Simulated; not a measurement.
Geometry optimisation: input, command and trajectory.

```yaml
crystal:
  lattice:
    - [-2.21778697, 2.21778697, 5.05541668]
    - [2.21778697, -2.21778697, 5.05541668]
    - [2.21778697, 2.21778697, -5.05541668]
  atoms:
    - { symbol: Ba, position: [0.60143502, 0.60143502, 0.0] }
    - { symbol: Si, position: [0.99399067, 0.99399067, 0.0] }
    - { symbol: Si, position: [0.3563081, 0.8563081, 0.5] }
    - { symbol: Si, position: [0.8563081, 0.3563081, 0.5] }
    - { symbol: Pt, position: [0.25075712, 0.25075712, 0.0] }
basis:
  ecutwfc: 420
kpoints:
  mp_grid: { grid: [12, 12, 12] }
hamiltonian:
  xc: pbe
scf:
  occupations: { method: gaussian, width: 0.1 }
output:
  forces: true
  stress: true
  eigenvalues: true
relax:
  adjacent_minimum: "off"
  f_tol: 0.005
  max_steps: 80
  cell: { stress_tol: 0.05 }
```

```bash
dft run input.yaml --threads 2 --pin off --max-ram 5120MiB --backend cpu --events-out ev --progress --plain --runs-dir out
```

Level of theory: DFT PBE, scalar-relativistic, plane waves, PAW.

Of 6 frames 5 are shown, positions in Å and forces in eV/Å; the SCF threshold varies from step to step. Steps run on the plane waves of an earlier cell, with a Pulay correction in the pressure. The basis is chosen afresh for the last frame, the zero of the energies, and at times for earlier ones too; energy and pressure step there, also at an unchanged geometry.

```xyz
5
Lattice="-2.2178 2.2178 5.0554 2.2178 -2.2178 5.0554 2.2178 2.2178 -5.0554" Properties=species:S:1:pos:R:3:forces:R:3 pbc="T T T" step=1 free_energy_over_end_meV_per_atom=0.64 pressure_GPa=0.19
Ba    0.0000    0.0000    6.0810    0.0000    0.0000   -0.0660
Si    0.0000    0.0000   10.0501    0.0000    0.0000   -0.0019
Si    2.2178    0.0000    3.6026    0.0000    0.0000    0.1310
Si    0.0000    2.2178    3.6026    0.0000    0.0000    0.1310
Pt    0.0000    0.0000    2.5354    0.0000    0.0000   -0.1943
5
Lattice="-2.2201 2.2201 5.0468 2.2201 -2.2201 5.0468 2.2201 2.2201 -5.0468" Properties=species:S:1:pos:R:3:forces:R:3 pbc="T T T" step=2 free_energy_over_end_meV_per_atom=0.18 pressure_GPa=-0.04
Ba    0.0000    0.0000    6.0572    0.0000    0.0000    0.0897
Si    0.0000    0.0000   10.0325    0.0000    0.0000    0.0553
Si    2.2201    0.0000    3.6075    0.0000    0.0000   -0.0374
Si    0.0000    2.2201    3.6075    0.0000    0.0000   -0.0374
Pt    0.0000    0.0000    2.5227    0.0000    0.0000   -0.0701
5
Lattice="-2.2188 2.2188 5.0483 2.2188 -2.2188 5.0483 2.2188 2.2188 -5.0483" Properties=species:S:1:pos:R:3:forces:R:3 pbc="T T T" step=3 free_energy_over_end_meV_per_atom=0.02 pressure_GPa=0.01
Ba    0.0000    0.0000    6.0674    0.0000    0.0000    0.0079
Si    0.0000    0.0000   10.0375    0.0000    0.0000    0.0204
Si    2.2188    0.0000    3.6068    0.0000    0.0000   -0.0080
Si    0.0000    2.2188    3.6068    0.0000    0.0000   -0.0080
Pt    0.0000    0.0000    2.5166    0.0000    0.0000   -0.0122
5
Lattice="-2.2196 2.2196 5.0441 2.2196 -2.2196 5.0441 2.2196 2.2196 -5.0441" Properties=species:S:1:pos:R:3:forces:R:3 pbc="T T T" step=4 free_energy_over_end_meV_per_atom=0.00 pressure_GPa=0.01
Ba    0.0000    0.0000    6.0634    0.0000    0.0000   -0.0020
Si    0.0000    0.0000   10.0305    0.0000    0.0000    0.0062
Si    2.2196    0.0000    3.6032    0.0000    0.0000   -0.0013
Si    0.0000    2.2196    3.6032    0.0000    0.0000   -0.0013
Pt    0.0000    0.0000    2.5134    0.0000    0.0000   -0.0016
5
Lattice="-2.2199 2.2199 5.0428 2.2199 -2.2199 5.0428 2.2199 2.2199 -5.0428" Properties=species:S:1:pos:R:3:forces:R:3 pbc="T T T" step=6 free_energy_over_end_meV_per_atom=0.00 pressure_GPa=0.00
Ba    0.0000    0.0000    6.0616    0.0000    0.0000   -0.0006
Si    0.0000    0.0000   10.0285    0.0000    0.0000    0.0009
Si    2.2199    0.0000    3.6021    0.0000    0.0000   -0.0002
Si    0.0000    2.2199    3.6021    0.0000    0.0000   -0.0002
Pt    0.0000    0.0000    2.5126    0.0000    0.0000    0.0000
```

Time: 120 s on 2 threads of Arm Neoverse V2 (shared host), peak memory 0.63 GiB.

Spin–orbit coupling is left out, which can shift energies with elements as heavy as these.